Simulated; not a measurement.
What does this script print? It uses the Python package of the program (0.2.0).

`drho.py`
```python
"""Density of CdCl2 less that of its sublattices."""

import dft as az
import numpy as np

VECTORS = np.array([
    [4.112113, 0.0, 0.0],
    [0.006558, 4.115303, 0.0],
    [0.037731, 0.022327, 5.167054],
])
SITES = [
    ("Cd", [0.834878, 0.159185, 0.992846]),
    ("Cl", [0.330378, 0.166289, 0.266243]),
    ("Cl", [0.820636, 0.661665, 0.72033]),
]


def make_crystal(cell):
    crystal = az.Crystal(lattice=az.Lattice.of(cell))
    for symbol, position in SITES:
        crystal = crystal.atom(symbol, position)
    return crystal


def main() -> None:
    # same cell, cutoff and mesh for the crystal and its parts
    def solve(crystal):
        return (
            crystal.calculation()
            .functional("lda")
            .scf(tolerance=1e-09)
            .occupations("fermi_dirac", width=0.1)
            .basis(460, grid_basis="typed")
            .kpoints(6, 6, 4)
            .density()
            .run(threads=1)
        )


    whole = solve(make_crystal(VECTORS))
    difference = whole.density().channels[0].density_e_per_ang3.copy()
    binding = whole.report["free_energy_ev"]
    for element in ["Cd", "Cl"]:
        part = az.Crystal(lattice=az.Lattice.of(VECTORS))
        for symbol, position in SITES:
            if symbol == element:
                part = part.atom(symbol, position)
        alone = solve(part)
        difference -= alone.density().channels[0].density_e_per_ang3
        binding -= alone.report["free_energy_ev"]
        print(f"{element} sublattice: {alone.report['n_electrons']:g} electrons, {alone.report['n_iterations']} iterations")

    voxel = abs(np.linalg.det(VECTORS)) / difference.size
    print(f"energy of the crystal less its unpolarised sublattices: {binding / len(SITES):.4f} eV/atom")
    print(f"net charge of the difference {difference.sum() * voxel:.5f} e, charge rearranged {0.5 * np.abs(difference).sum() * voxel:.3f} e")
    print(f"extremes {difference.min():.4f} and {difference.max():.4f} e/A^3")
    for (symbol, position) in SITES:
        index = tuple(int(round(p * n)) % n for p, n in zip(position, difference.shape))
        print(f"  change of the pseudo-density at the grid point nearest {symbol}: {difference[index]:+.4f} e/A^3")


if __name__ == "__main__":
    main()
```

```console
$ python drho.py
Cd sublattice: 20 electrons, 7 iterations
Cl sublattice: 14 electrons, 10 iterations
energy of the crystal less its unpolarised sublattices: -2.4097 eV/atom
net charge of the difference 0.00000 e, charge rearranged 0.601 e
extremes -0.1162 and 0.1032 e/A^3
  change of the pseudo-density at the grid point nearest Cd: -0.1162 e/A^3
  change of the pseudo-density at the grid point nearest Cl: -0.0361 e/A^3
  change of the pseudo-density at the grid point nearest Cl: -0.0238 e/A^3
```

Notes:
- Within a few hundredths of an angstrom the cell has the higher group C2; the lower one is a small distortion.
- Grid values close to the nuclei reflect the PAW or pseudopotential construction, not the all-electron fields.
- This cell is a computed structure, which may not be the phase found in nature.
- Charge moved counts every rearrangement, bonding and polarisation too, and is no transfer between atoms; the bare sublattices are artificial references. Values near the nuclei depend on the potentials.
- It ran for 37 s on 1 thread of Arm Neoverse N1, with other jobs on the host, peak memory 0.48 GiB.
